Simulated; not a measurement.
# Ta₅Si₃N: computed properties

All numbers below come from DFT PBEsol, scalar-relativistic, plane waves, PAW.

Settings: cutoff 420 eV, Γ-centred mesh 6×6×8 on the computed 18-atom cell, Gaussian smearing of 0.10 eV; no spin polarisation.

The structure is relaxed at this level of theory with its symmetry kept. Whether it is the stable form of this composition wasn't checked.

```cif
data_structure
_symmetry_space_group_name_H-M 'P6_3/mcm'
_symmetry_Int_Tables_number 193
_cell_length_a 7.4163
_cell_length_b 7.4163
_cell_length_c 5.3494
_cell_angle_alpha 90.000
_cell_angle_beta 90.000
_cell_angle_gamma 120.000
_cell_volume 254.81
loop_
_atom_site_label
_atom_site_type_symbol
_atom_site_symmetry_multiplicity
_atom_site_Wyckoff_symbol
_atom_site_fract_x
_atom_site_fract_y
_atom_site_fract_z
_atom_site_occupancy
Ta1 Ta 6 g 0.00000 0.76543 0.25000 1
Ta2 Ta 4 d 0.66667 0.33333 0.00000 1
Si1 Si 6 g 0.00000 0.40549 0.25000 1
N1 N 2 b 0.00000 0.00000 0.00000 1
```

- Space group: P6_3/mcm (No. 193)
- Volume per atom: 14.16 Å³
- Formation energy from the elements' standard states (uncorrected): -0.792 eV/atom
- Kohn–Sham band gap: none (metal)
- Density of states at the Fermi level: 6.50 states/eV per cell
- Löwdin character within 0.5 eV of the Fermi level: Ta 5d 82 %, unprojected 5 %
- Bulk modulus: 239 GPa
- Its pressure derivative: 4.3

Spin-orbit coupling is left out, which matters for the bands of heavy elements.

Cost: 9 runs of about 34 core-minutes in all, on Oxide Virtual Turin-like Processor (Zen 5) (shared hosts).